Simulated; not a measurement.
TiTeSe:

```xyz
3
Lattice="3.6851 0.0000 0.0000 -1.8426 3.1914 0.0000 0.0000 0.0000 6.6348" Properties=species:S:1:pos:R:3 pbc="T T T"
Te    1.8426    1.0638    1.6698
Se    0.0000    2.1276    5.1062
Ti    0.0000    0.0000    6.4935
```

The cell comes from a database or a generator and needn't be the stable form of this composition.

Base run:

```yaml
Program: an electronic-structure code
Functional: PBEsol
Potentials_or_basis: all-electron LAPW, scalar-relativistic
Cutoff: 248 eV
Density_cutoff: 994 eV
Basis_error_allowed: 0.002 eV/atom
k_mesh: 8 × 8 × 4
Occupations: fermi-dirac, width 0.05 eV
Spin: no spin polarisation
```

Its results: pressure -2.7 GPa; largest force 0.104 eV/Å.

Question: The run is repeated on the same cell with these changes: functional from PBEsol to r2SCAN. What comes out?

Answer: Pressure -0.1 GPa; largest force 0.019 eV/Å.

Caveats: this functional lacks dispersion, which binds the layers, so the pressure and a relaxed spacing across them are unreliable (some runs).

Not every run made on this cell is shown here.

Wall-clock times with 3 atoms in the input: PBEsol band structure, 25 s; r2SCAN band structure, 33 s. They ran on 2 threads of Arm Neoverse V2. The times give a sense of scale, and aren't a controlled comparison. The hosts were shared with other jobs. The program was a development build.
